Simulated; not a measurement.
InAs under changes of volume

One of the cells (28.529 Å³/atom); the others are scaled copies at fixed shape and fractional positions:

```
In As
1.0
     4.31140    0.00000    0.00000
    -2.15570    3.73378    0.00000
     0.00000    0.00000    7.08879
In As
2 2
Direct
  0.33333 0.66667 0.00059
  0.66667 0.33333 0.50059
  0.33333 0.66667 0.37491
  0.66667 0.33333 0.87491
```

Measurements of this composition are mostly on another form, of space group No. 216.

* Program: an electronic-structure code
* Functional: LDA
* Potentials or basis: all-electron LAPW, scalar-relativistic
* Cutoff: 254 eV (chosen from the basis error)
* Basis error allowed: 0.002 eV/atom
* k mesh: 7 × 7 × 4
* Occupations: fermi-dirac, width 0.05 eV
* Spin: no spin polarisation

```tsv
volume (Å³/atom)	energy over the lowest point (meV/atom)	pressure (GPa)	largest force (eV/Å)
26.817	?	?	?
27.387	0.00	-0.1	0.009
27.958	2.38	-1.2	0.004
28.529	8.69	-2.3	0.001
29.099	18.50	-3.2	0.006
29.670	31.38	-4.0	0.010
30.240	46.99	-4.7	0.014
```

Q: What does the run at 26.817 Å³/atom give?

A: Energy over the lowest point 2.04 meV/atom; pressure 1.3 GPa; largest force 0.015 eV/Å.

Worked out: A Birch-Murnaghan fit of order 3 (a polynomial in V^(-2/3)) to the other rows has its minimum at 27.36 Å³/atom, just outside them, with B0 = V·E''(V) = 60 GPa and B' = 4.8 at fixed shape and positions, which overstates the stiffness. It gives 2.07 meV/atom at 26.817 Å³/atom, against the run's 2.04, and -dE/dV = 1.3 GPa, against 1.3.

Energies are extrapolated to zero smearing.

Run times: 7 timed runs behind this (LDA single point; inputs of 4 atoms) took 41 to 45 s of wall time each (median 43 s), on 2 threads of Intel Xeon at 2.5 GHz (Skylake/Cascade Lake). Launch command: `dft run input.yaml --threads 2 --pin off --max-ram 8192MiB --backend cpu --events-out ev --progress --plain --runs-dir out`. The hosts were shared, so the times are rough. The program was a development build.
